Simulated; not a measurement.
Notes on MgCl2

```
Cl Mg
1.0
     1.78144    3.08554    0.00000
    -1.78144    3.08554    0.00000
     0.00000   -2.05703    5.81094
Cl Mg
2 1
Direct
  0.27300 0.27300 0.81900
  0.72700 0.72700 0.18100
  0.00000 0.00000 0.00000
```

Level: PBE, no spin polarisation; 420 eV; 8×8×8 Γ-centred mesh; fermi-dirac occupations (width 0.1 eV); the program, fixed geometry.

(1) Is it stable against the elements?

(2) Which atom feels the largest force, and which way?

(3) What does the stress say?

(4) What do density and ELF say about some of the short contacts?

(5) Is there a gap, and of what kind?

(6) Give the Bader charges.

Origin: a database entry at a rescaled volume. Caveats: forces this large suggest misplaced atoms in the database entry; atoms or cell far from equilibrium.

## Answers

(1) -1.52 eV an atom against the elements' usual phases (free molecules for gases, crystals otherwise, with no correction for O₂ or N₂), so it is bound against them; other compounds may still compete. Relaxing would lower it.

(2) The largest is on Cl2 (and as large on other atoms): 3.40 eV/Å, components (0.00, 0.00, 3.40). It makes 117° with the line to a nearest neighbour, Mg3 at 2.31 Å.

(3) The pressure is 18.3 GPa (compression positive), so with the atoms held at these fractions the cell would first expand; the forces are large, so a full relaxation may end otherwise.

(4) Cl–Mg at 2.31 Å: least valence density 0.27 e/Å³ and ELF 0.09 there, a closed-shell (ionic or weak) contact. Both are smooth PAW fields, read partly inside the augmentation spheres.

(5) The gap is 6.12 eV, indirect (the least direct gap found is 6.34 eV). A semilocal functional usually gives too small a gap.

(6) Bader charges in e: Mg +1.69, Cl -0.85. In the mean Mg gives up most and Cl takes most.

Cost: the run behind this (3 atoms in its input) took 15 s (wall time) on one thread (processor not recorded). The program was a development build.
